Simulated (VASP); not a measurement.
WSeS under changes of volume

One of the cells (35.367 Å³/atom); the others are scaled copies at fixed shape and fractional positions:

```
W Se S
1.0
     3.26934    0.00000    0.00000
    -1.63467    2.83133    0.00000
     0.00000    0.00000   22.92420
W Se S
2 2 2
Direct
  0.33333 0.66667 0.45132
  0.00000 0.00000 0.15055
  0.00000 0.00000 0.37720
  0.00000 0.00000 0.52538
  0.33333 0.66667 0.21810
  0.33333 0.66667 0.08305
```

| Property | Result |
| --- | --- |
| Program | VASP 6.6.1 |
| Functional | PBEsol |
| Potentials or basis | VASP PAW PBE potentials, release 64 (W_sv, Se, S) |
| Cutoff | 520 eV |
| k mesh | 9 × 9 × 2 |
| Occupations | fermi-dirac, width 0.05 eV |
| Spin | no spin polarisation |

```tsv
volume (Å³/atom)	energy over the lowest point (meV/atom)	gap on the mesh (eV)	largest force (eV/Å)
32.593	?	?	?
33.286	5.08	0.92	0.744
33.980	0.00	0.87	0.349
35.367	12.03	0.78	0.433
36.060	27.65	0.74	0.738
36.754	48.76	0.70	1.020
```

What does the run at 32.593 Å³/atom give?

Energy over the lowest point 18.73 meV/atom; gap on the mesh 0.97 eV; largest force 1.172 eV/Å.

Worked out: A Birch-Murnaghan fit of order 3 (a polynomial in V^(-2/3)) to the other rows has its minimum at 34.08 Å³/atom with B0 = V·E''(V) = 86 GPa and B' = 4.4 at fixed shape and positions, which overstates the stiffness. It gives 18.73 meV/atom at 32.593 Å³/atom, against the run's 18.73. A straight line through the other rows of the gap, of slope -2.22 eV per unit of ln V (its deformation potential), extrapolates to 0.96 eV, against the run's 0.97.

Energies are extrapolated to zero smearing.

Caveats: the PAW data sets were made with another functional, which shifts forces and pressure a little; spin-orbit coupling is left out, which moves the levels of the heavy elements.

A mesh can miss the band edges.

Cost: 6 timed runs behind this (PBEsol equation of state; inputs of 6 atoms) needed 75 s to 1.9 min of wall time each (median 80 s), on 2 MPI ranks of AMD EPYC 9R45 (Zen 5). Launch command: `mpirun -np 2 vasp_std > vasp.out`. The hosts were shared with other jobs.
